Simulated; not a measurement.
## Energy ranking of BaAsPt structures

Theory: DFT PBE, scalar-relativistic, plane waves, PAW. Settings: cutoff 420 eV, Γ-centred meshes no coarser than 0.19 Å⁻¹ for metals and 0.3 Å⁻¹ for insulators (2π included), Gaussian smearing.

Temperature and zero-point effects are left out. The comparison covers the computed candidates alone. The k mesh leaves about 4 meV/atom of noise in metals. Spin–orbit coupling is left out. No run is spin-polarised.

```tsv
#	started from	space group	atoms	V (Å³/atom)	ΔE (meV/atom)	gap on mesh (eV)
1	database cell	P2_13 (No. 198)	12	26.3	0	0.00
2	sites of a reported LaAgGe cell, changed	P6_3/mmc (No. 194)	6	26.5	23	0.00
3	sites of a reported NaSnN cell, changed	P6_3mc (No. 186)	6	28.4	186	0.00
4	matlockite type	P4/nmm (No. 129)	6	30.2	308	0.00
```

The lowest structure: Space group P2_13 (No. 198), cubic, a = 6.806 Å. Around Ba lie 4 As at 3.33–3.36 Å and 7 Pt at 3.46–3.78 Å (next As at 4.12 Å); As is coordinated by 3 Pt at 2.47 Å; Pt has 3 As at 2.47 Å. Its energy against the elements is -1.01 eV/atom. Energies over the elements count from the lowest elemental structures computed at the same level, with no empirical corrections.

```cif
data_structure
_symmetry_space_group_name_H-M 'P2_13'
_symmetry_Int_Tables_number 198
_cell_length_a 6.8058
_cell_length_b 6.8058
_cell_length_c 6.8058
_cell_angle_alpha 90.000
_cell_angle_beta 90.000
_cell_angle_gamma 90.000
_cell_volume 315.24
loop_
_atom_site_label
_atom_site_type_symbol
_atom_site_symmetry_multiplicity
_atom_site_Wyckoff_symbol
_atom_site_fract_x
_atom_site_fract_y
_atom_site_fract_z
_atom_site_occupancy
Ba1 Ba 4 a 0.61087 0.38913 0.88913 1
As1 As 4 a 0.17191 0.32809 0.67191 1
Pt1 Pt 4 a 0.59585 0.90415 0.09585 1
```

The second: Space group P6_3/mmc (No. 194), hexagonal, a = 4.361 Å, c = 9.651 Å. Ba has 6 As at 3.49 Å and 6 Pt at 3.49 Å; As has 3 Pt at 2.52 Å; around Pt lie 3 As at 2.52 Å.

Time and hardware: 12 of the runs behind this needed 3.1 s to 16 min of wall time each (median 76 s), on 1 to 4 threads of AMD EPYC (Zen 3) or Intel Xeon Platinum 8259CL (Skylake/Cascade Lake), where recorded. Launch command of the longest: `dft run input.yaml --threads 1 --pin off --max-ram 2560MiB --backend cpu --events-out ev --progress --plain --runs-dir out`. Some hosts were shared with other jobs. The program was a development build.
